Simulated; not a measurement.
CdTe under strains and displacements

Level of theory: DFT PBE, scalar-relativistic, plane waves, PAW.

Plane waves to 420 eV, a k mesh through Γ of 9×9×6 on the computed 4-atom cell and Gaussian smearing (0.05 eV); no spin polarisation.

Reference cell:

```
CELL_PARAMETERS angstrom
4.63327 0.00000 0.00000
-2.31663 4.01253 0.00000
0.00000 0.00000 7.60243
ATOMIC_POSITIONS crystal
Cd 0.33333 0.66667 0.00037
Cd 0.66667 0.33333 0.50037
Te 0.33333 0.66667 0.37463
Te 0.66667 0.33333 0.87463
```

Each variant moves atoms of this cell by the vectors given, if any (Å), and then applies a symmetric strain (tensor components, Cartesian axes). The reference cell isn't relaxed at this level. Energies are per atom at zero smearing, counted from the lowest variant. Pressure is positive in compression.

1. strain (xx yy zz yz xz xy, %) 2.67 2.99 4.33 0.00 0.00 -0.42; moves: Cd1 (-0.047, 0.017, -0.030); Cd2 (0.047, -0.017, -0.030); Te3 (0.022, 0.049, 0.030); Te4 (-0.022, -0.049, 0.030)
2. strain (xx yy zz yz xz xy, %) 6.07 6.07 -2.93 0.00 0.00 0.00; moves: Cd1 (0.000, 0.000, -0.100); Cd2 (0.000, 0.000, -0.100); Te3 (0.000, 0.000, 0.100); Te4 (0.000, 0.000, 0.100)
3. strain (xx yy zz yz xz xy, %) 1.13 1.13 -1.87 0.00 0.00 0.00; moves: Cd1 (0.000, 0.000, -0.150); Cd2 (0.000, 0.000, -0.150); Te3 (0.000, 0.000, 0.150); Te4 (0.000, 0.000, 0.150)

| result | ΔE (meV/atom) | P (GPa) | largest force (eV/Å) | gap on mesh (eV) |
| --- | --- | --- | --- | --- |
| A | 21.0 | 1.24 | 0.60 | 0.60 |
| B | 0.0 | -1.95 | 0.32 | 0.42 |
| C | 12.1 | -1.97 | 0.22 | 0.29 |

(1) Which variant gave which result?

Spin-orbit coupling is left out, which matters for the bands of heavy elements. An odd mesh misses points on the zone edge, so a gap read on it can be too wide.

Answers

(1) A is 3, B is 1, C is 2.

This wurtzite form isn't the usual stable structure of the compound.

Timing: 3 timed runs behind this (PBE single point; inputs of 4 atoms) took 23 to 82 s of wall time each, on one thread (processor not recorded). Launch command: `dft run input.yaml --threads 1 --pin off --max-ram 1331MiB --backend cpu --events-out ev --progress --plain --runs-dir out`. The program was a development build.
